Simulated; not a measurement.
This script makes an equation of state with a fit of LuHg, space group Pm-3m with the Python package of the program (0.2.0).

Script `eos_luhg.py`:
```python
import dft as az
import numpy as np

vectors0 = np.array([
    [3.607, 0.0, 0.0],
    [0.0, 3.607, 0.0],
    [0.0, 0.0, 3.607],
])
sites = [
    ('Lu', (0.5, 0.5, 0.5)),
    ('Hg', (0.0, 0.0, 0.0)),
]


def make_crystal(cell):
    crystal = az.Crystal(lattice=az.Lattice.of(cell))
    for symbol, position in sites:
        crystal = crystal.atom(symbol, position)
    return crystal


def main() -> None:
    volumes, energies, pressures = [], [], []
    for scale in np.linspace(0.95, 1.07, 5):
        cell = vectors0 * scale ** (1 / 3)
        model = (
            make_crystal(cell).calculation()
            .scf(tolerance=1e-07)
            .basis(450)
            .functional('pbe')
            .occupations('fermi_dirac')
            .kpoints(7, 7, 7)
            .stress()
        )
        data = model.run().report
        volumes.append(abs(np.linalg.det(cell)) / len(sites))
        energies.append(data['free_energy_ev'] / len(sites))
        pressures.append(np.trace(data['stress_gpa']) / 3)
        print(f'V = {volumes[-1]:8.4f} A^3/atom  F = {energies[-1]:.5f} eV/atom  P = {pressures[-1]:8.3f} GPa')

    x = np.array(volumes) ** (-2 / 3)
    poly = np.polynomial.Polynomial.fit(x, energies, 3).convert()
    roots = poly.deriv().roots()
    x0 = min((r.real for r in roots if abs(r.imag) < 1e-9 and poly.deriv(2)(r.real) > 0), key=lambda r: abs(r - x.mean()))
    v0 = x0 ** -1.5
    b0 = 4 / 9 * poly.deriv(2)(x0) * v0 ** (-7 / 3) * 160.21766
    b1 = 4 + 2 / 3 * x0 * poly.deriv(3)(x0) / poly.deriv(2)(x0)
    print(f'V0 = {v0:.4f} A^3/atom, B0 = {b0:.1f} GPa, dB/dP = {b1:.2f}')


if __name__ == '__main__':
    main()
```

From its runs, with one value withheld:

| V (Å³/atom) | F less the lowest row shown (meV/atom) |
| --- | --- |
| 22.291 | ? |
| 22.995 | 18.96 |
| 23.699 | 4.24 |
| 24.403 | 0.00 |
| 25.107 | 4.69 |

What is the missing energy at 22.291 Å³ an atom?

A third-order Birch-Murnaghan fit, E = E0 + (9 V0 B0 / 16) [(t - 1)³ B' + (t - 1)² (6 - 4t)] with t = (V0/V)^(2/3), through the 4 rows shown gives V0 = 24.367 Å³, B0 = 70.8 GPa, B' = 4.53 and E0 = -0.01 meV. At V = 22.291 Å³, t = 1.06115, and the fit extrapolates to 45.98 meV. The run gave 46.03 meV, a miss of 0.05 meV.

Notes:
- For a metal this k-point mesh is coarse: on a finer one energies can move by several to tens of meV an atom and pressures by half a GPa or more, differences at one mesh by less.
- The program warned that this SCF threshold is loose for forces or stresses.
- Pressure is positive in compression.
- Spin-orbit coupling, which matters for elements this heavy, is left out.
- The structure is a deposited one; some such entries were measured under pressure or heat, so a shift against it needn't be the functional's error alone.
- Cost: about 11 core-seconds.
